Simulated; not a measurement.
## TiCo: the effect of functional

TiCo:

```
Co Ti
1.0
     3.00589    0.00000    0.00000
     0.00000    3.00589    0.00000
     0.00000    0.00000    3.00589
Co Ti
1 1
Cartesian
  1.5029 1.5029 1.5029
  0.0000 0.0000 0.0000
```

The cell comes from a database or a generator and needn't be the stable form of this composition.

The cell isn't the ideal one: volume scaled by 1.02.

Alike in all runs:

```yaml
Program: an electronic-structure code
Task: single point
Potentials_or_basis: all-electron LAPW, scalar-relativistic
Basis_error_allowed: 0.001 eV/atom
k_mesh: 9 × 9 × 9
Occupations: fermi-dirac, width 0.05 eV
Spin: collinear spin, ferromagnetic start
Starting_moments: "[2.0, 1.0] μB"
```

```csv
functional,cutoff,pressure (GPa),moment (μB)
LDA,274 eV (chosen from the basis error),?,?
PBEsol,275 eV (chosen from the basis error),-10.9,0.78
r2SCAN,275 eV (chosen from the basis error),-2.3,0.87
```

Q: What does the run with functional LDA give?

A: Pressure -17.4 GPa; moment 0.51 μB.

Caveats: the starting moments weren't kept (some runs).

Wall time of the runs with 2 atoms in the input: LDA single point, 3.8 s; PBEsol single point, 4.2 s; r2SCAN single point, 12 s. They ran on 2 threads of AMD EPYC 9R45 (Zen 5). Each time covers all that its run computed. The hosts were shared with other jobs. The program was a development build.
